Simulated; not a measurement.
# GaP (F-43m): phonon calculation by linear response, by script

What are the phonon frequencies of GaP (F-43m)? The task is a phonon calculation by linear response, for GaP (F-43m).

Computed with an electronic-structure code, driven from Python. Level of theory: DFT PBE, plane waves, PAW.

**Measured values to compare with.**

From “Stacking defects in GaP nanowires: Electronic structure and optical properties”, 2018, arxiv:1810.01194, for a bulk crystal of GaP at 10 K: band gap 2.34 eV (indirect).

The runs below are set against these values where they give the same quantity.

### 1 Starting point

The structure is cubic, space group F-43m (No. 216). Conventional cell: a = 5.451 Å, b = 5.451 Å, c = 5.451 Å, α = 90.00°, β = 90.00°, γ = 90.00°. Ga (site symmetry -43m) has 4 P at 2.36 Å as nearest neighbours. P (site symmetry -43m) is surrounded by 4 Ga at 2.36 Å.

POSCAR_gap, read by the script:

```text
GaP
1.0
   0.00000000    2.72525000    2.72525000
   2.72525000    0.00000000    2.72525000
   2.72525000    2.72525000    0.00000000
Ga P
1 1
Direct
   0.00000000    0.00000000    0.00000000
   0.25000000    0.25000000    0.25000000
```

### 2 The script

The input, gap.py:

```python
"""Zone-centre and zone-boundary phonons of GaP by linear response."""

from pathlib import Path
import logging
import sys
import warnings

import dft as az
from ase.io import read
import numpy as np

logging.basicConfig(stream=sys.stdout, format="%(levelname)s:%(name)s:%(message)s")
log = logging.getLogger("run")
log.setLevel(logging.INFO)

params = {
    "filling": "fixed",
    "ecut": 510,
    "mesh": (6, 6, 6),
}

warnings.simplefilter("ignore", az.DeckWarning)

atoms = read("POSCAR_gap", format="vasp")
xtal = az.Crystal.from_ase(atoms)

calc = (
    xtal.calculation()
    .pseudopotentials("paw")
    .functional(az.Functional.PBE)
    .occupations(params["filling"])
    .basis(params["ecut"])
    .kpoints(*params["mesh"])
    .phonons("dfpt")
)
result = calc.run(runs_dir="runs")
ph = result.phonons

print("Gamma modes (1/cm):", " ".join(f"{w:.1f}" for w in ph.gamma_omega_inv_cm))
print("in meV:", " ".join(f"{w * 0.1239842:.2f}" for w in ph.gamma_omega_inv_cm))
```

### 3 The run

Launch:

```bash
python gap.py
```

What it wrote:

```text
Gamma modes (1/cm): 0.0 0.0 0.0 358.0 358.0 358.0
in meV: 0.00 0.00 0.00 44.39 44.39 44.39
```

It took 8.7 s on 1 thread of Arm Neoverse V1, shared host; peak memory 0.52 GiB.

Lines on the test bed's own set-up are left out of the output.

### 4 What the engine kept of the run

The report of the run holds:

| item | value |
| --- | --- |
| SCF cycles in all | 8 |
| k-points solved | 30 |
| plane waves | 1067 |
| bands | 13 |
| valence electrons | 18 |
| free energy (eV) | -4539.53608 |
| Fermi level (eV) | 7.091 |
| lowest empty less highest filled level on the mesh, by band count (eV) | 1.651 |

### 5 Phonon frequencies

Frequencies in cm⁻¹ (negative: imaginary):

| q | frequencies |
| --- | --- |
| 0.000 0.000 0.000 | 0 0 0 358 358 358 |

### 6 Summary of results

```
                       quantity                               value
                    free energy  -4539.5361 eV (-2269.7680 eV/atom)
                gap on the mesh                             1.65 eV
              highest frequency                            358 cm⁻¹
imaginary modes at these points                                none
```

**Reading.** The long-range field of a polar crystal is left out, so longitudinal optical modes near Γ lie too low. All modes computed here are real. Only Γ is listed, so instabilities elsewhere in the zone are not shown. The highest lies at 358 cm⁻¹ (10.7 THz). On the mesh the gap is 1.65 eV; the true edges may lie between its points. A measured gap of GaP is 2.34 eV (indirect; 10 K; quoted in “Stacking defects in GaP nanowires: Electronic structure and optical properties”, 2018, arxiv:1810.01194); the calculated 1.65 eV misses it by -29.4 %. Semilocal functionals underestimate gaps, which is the main cause of such a shortfall; excitons and temperature, left out, lower measured gaps and so can't explain it. Reading the output:
- The cell isn't relaxed first, so the values belong to this volume.
- No non-analytic term is added, so at the zone centre the longitudinal optical modes of a polar crystal aren't split off.
- The structure is taken as given; imaginary modes can come from an unrelaxed or unstable start.
